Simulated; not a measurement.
# Ga2O3 (P1): notebook, part 2 of 2

Earlier steps stand in the parts before.

### Step 3. Band structure, PBEsol, spin-orbit coupling, no magnetisation

The input, input.yaml:

```yaml
crystal:
  lattice:
    - [2.31792125, 1.25812645, 4.47426622]
    - [-2.55099343, 1.42869694, 4.54915012]
    - [0.0311823, -3.00436059, 4.61370793]
  atoms:
    - { symbol: Ga, position: [0.35532441, 0.35765176, 0.35486328] }
    - { symbol: Ga, position: [0.14258232, 0.14427422, 0.14809317] }
    - { symbol: Ga, position: [0.64684635, 0.64193288, 0.64522376] }
    - { symbol: Ga, position: [0.85928943, 0.85230765, 0.85449679] }
    - { symbol: O, position: [0.55159001, 0.94817659, 0.25058366] }
    - { symbol: O, position: [0.2498911, 0.55249629, 0.94857095] }
    - { symbol: O, position: [0.94469321, 0.25448621, 0.54970061] }
    - { symbol: O, position: [0.44761172, 0.05485042, 0.74694518] }
    - { symbol: O, position: [0.74921867, 0.44349733, 0.05594139] }
    - { symbol: O, position: [0.05295279, 0.75032667, 0.44558121] }
hamiltonian:
  xc: pbesol
  pseudopotentials: { kind: paw_fr }
magnetization:
  noncollinear: true
  spin_orbit: true
kpoints:
  mp_grid: { grid: [7, 7, 6] }
  band_path:
    path:
      - [[-0.5, -0.5, -0.5], [0.0, 0.0, 0.0], [0.0, 0.0, 0.5]]
      - [[-0.5, -0.5, 0.0], [0.0, 0.0, 0.0], [0.0, 0.5, 0.0]]
      - [[-0.5, 0.0, -0.5], [0.0, 0.0, 0.0], [0.0, 0.5, 0.5]]
      - [[-0.5, 0.0, 0.0], [0.0, 0.0, 0.0]]
    npoints: 10
scf:
  occupations: { method: fermi_dirac, width: 0.05 }
  n_extra_bands: 25
output:
  forces: true
  stress: true
  eigenvalues: true
  fatbands: false
```

Potentials or basis: built-in PAW.

The run is started by

```
dft run input.yaml --threads 4 --pin off --max-ram 11264MiB --backend cpu --events-out ev --progress --plain --runs-dir out
```

The log of the run:

```text
Warning: RAYON_NUM_THREADS=4 ignored (pool sized by the plan → 4); use --threads N
scf.n_extra_bands = 25 over 88 filled bands (N_el = 88.0): the run solves 113 bands
Engine: dft, aarch64-unknown-linux-gnu
[... 92 lines left out ...]
  k-point 1: bands = ["-9.7763", "-9.7763", "-8.1039", "-8.1037", "-7.9625", "-7.9622", "-7.9311", "-7.9306", "-7.6237", "-7.6234", "-7.5184", "-7.5180", "-3.7446", "-3.7398", "-3.6588", "-3.6439", "-3.6191", "-3.6159", "-3.6045", "-3.5909", "-3.5163", "-3.5050", "-3.3676", "-3.3586", "-3.3370", "-3.3277", "-3.3030", "-3.2915", "-3.2632", "-3.2562", "-3.2158", "-3.2095", "-3.1459", "-3.1452", "-3.1293", "-3.1262", "-3.1097", "-3.1002", "-3.0786", "-3.0654", "-3.0309", "-3.0117", "-2.9298", "-2.9266", "-2.8362", "-2.8324", "-2.7552", "-2.7496", "-2.3553", "-2.3529", "-2.1697", "-2.1682", "1.9003", "1.9004", "2.6115", "2.6122", "3.4098", "3.4119", "4.3106", "4.3129", "4.5105", "4.5120", "5.3201", "5.3213", "5.7196", "5.7207", "6.1325", "6.1330", "6.3974", "6.3977", "7.2684", "7.2691", "7.8981", "7.8989", "8.1316", "8.1326", "8.2786", "8.2791", "8.5673", "8.5683", "8.6349", "8.6354", "8.7471", "8.7479", "9.0755", "9.0761", "9.1441", "9.1448", "12.7628", "12.7630", "15.7111", "15.7116", "16.2747", "16.2755", "17.7556", "17.7569", "18.2827", "18.2899", "18.6990", "18.7112", "19.5408", "19.5496", "20.1093", "20.1237", "20.5960", "20.6022", "20.8496", "20.8530", "21.0986", "21.1045", "21.6509", "21.6561", "22.5633"]
  k-point 2: bands = ["-9.4405", "-9.4405", "-8.4641", "-8.4641", "-7.9626", "-7.9625", "-7.9360", "-7.9359", "-7.6615", "-7.6612", "-7.5525", "-7.5522", "-3.7062", "-3.6968", "-3.6510", "-3.6342", "-3.6105", "-3.6043", "-3.5879", "-3.5757", "-3.5184", "-3.5081", "-3.4305", "-3.4224", "-3.3188", "-3.3155", "-3.2933", "-3.2819", "-3.2460", "-3.2376", "-3.1848", "-3.1776", "-3.1536", "-3.1473", "-3.1285", "-3.1139", "-3.1073", "-3.0868", "-3.0722", "-3.0616", "-3.0495", "-3.0325", "-2.9403", "-2.9280", "-2.8295", "-2.8255", "-2.7590", "-2.7520", "-2.5127", "-2.5094", "-2.3294", "-2.3270", "2.2288", "2.2291", "2.8747", "2.8816", "2.9509", "2.9585", "4.3910", "4.3916", "5.0189", "5.0196", "5.7947", "5.7963", "5.8884", "5.8901", "6.4264", "6.4267", "7.0505", "7.0536", "7.1193", "7.1231", "7.3132", "7.3148", "7.4881", "7.4889", "8.0330", "8.0333", "8.2477", "8.2481", "8.4264", "8.4274", "8.4547", "8.4556", "9.0347", "9.0359", "9.1472", "9.1482", "14.2380", "14.2384", "15.5793", "15.5801", "16.2460", "16.2472", "16.9236", "16.9245", "18.1673", "18.1728", "18.5806", "18.5869", "19.6911", "19.6978", "20.3900", "20.4099", "20.6091", "20.6215", "20.7847", "20.7974", "21.7056", "21.7128", "21.8442", "21.8499", "22.2909"]
  k-point 147: bands = ["-8.8859", "-8.8858", "-8.6431", "-8.6430", "-8.1493", "-8.1489", "-7.9785", "-7.9782", "-7.8782", "-7.8779", "-7.5895", "-7.5894", "-3.6833", "-3.6700", "-3.6548", "-3.6428", "-3.6214", "-3.6044", "-3.5754", "-3.5694", "-3.5250", "-3.5171", "-3.5105", "-3.4999", "-3.3198", "-3.3109", "-3.2861", "-3.2789", "-3.2362", "-3.2326", "-3.1905", "-3.1784", "-3.1481", "-3.1399", "-3.1351", "-3.1207", "-3.1045", "-3.0940", "-3.0779", "-3.0637", "-3.0477", "-3.0344", "-3.0028", "-2.9837", "-2.8408", "-2.8363", "-2.7852", "-2.7821", "-2.5329", "-2.5270", "-2.3322", "-2.3279", "2.3634", "2.3643", "2.7112", "2.7119", "3.6590", "3.6592", "4.1482", "4.1488", "5.1811", "5.1820", "5.3968", "5.3974", "6.2090", "6.2097", "6.5237", "6.5240", "6.9391", "6.9405", "7.2152", "7.2173", "7.3840", "7.3867", "7.6780", "7.6789", "8.0710", "8.0754", "8.1790", "8.1828", "8.2874", "8.2883", "8.7057", "8.7058", "8.8053", "8.8072", "8.8461", "8.8478", "15.3330", "15.3355", "15.5202", "15.5238", "16.1909", "16.1947", "16.3910", "16.3941", "18.2839", "18.2868", "19.0155", "19.0192", "19.3637", "19.3655", "20.1227", "20.1284", "20.5174", "20.5358", "20.8398", "20.8561", "21.2498", "21.2595", "21.6981", "21.7222", "22.1676"]
```

bands.tsv:

```text
[... 66 lines left out ...]
```

Wall time 3.1 min (4 threads of Arm Neoverse V2, shared host); peak memory 2.9 GiB.

What came out:

```
Free energy             : -18341.6410 eV
Pressure                : 4.2 GPa
Largest force           : 0.951 eV/Å
Band gap on the k mesh  : 2.59 eV, indirect (least direct gap 2.78 eV)
Band gap along the path : 2.70 eV, indirect (least direct gap 2.78 eV)
```

Forces on the atoms (eV/Å):
```
Ga   0.510 -0.732 -0.329
Ga   0.211  0.042  0.090
Ga  -0.750  0.511  0.168
Ga  -0.403  0.157 -0.106
O    0.269  0.151 -0.032
O   -0.079 -0.161 -0.160
O    0.179 -0.210 -0.144
O   -0.104 -0.338  0.033
O    0.063  0.680  0.285
O    0.104 -0.100  0.195
```

Levels at the corners of the path, in eV from the valence-band top:
```csv
point,band 86,band 87,band 88,band 89,band 90,band 91
X,-0.15,-0.07,-0.07,5.70,5.70,5.81
Γ,-0.13,-0.07,-0.07,2.70,2.70,6.51
Y,-0.24,-0.10,-0.10,6.15,6.15,6.44
L,-0.39,-0.29,-0.29,6.34,6.34,6.72
Γ,-0.13,-0.07,-0.07,2.70,2.70,6.51
Z,-0.28,-0.21,-0.21,6.14,6.14,6.28
N,-0.32,-0.29,-0.29,6.37,6.37,6.64
Γ,-0.13,-0.07,-0.07,2.70,2.70,6.51
M,-0.33,0.00,0.00,6.42,6.42,6.56
R,-0.36,-0.31,-0.31,6.02,6.02,6.23
Γ,-0.13,-0.07,-0.07,2.70,2.70,6.51
```

Caveat: the pressure holds a Pulay correction of +0.9 GPa for the finite cutoff; the PAW data sets come from PBE, with cores solved anew for the run's functional, which leaves a small shift of forces and pressure. As with any semilocal functional, this PBEsol gap is likely too small.
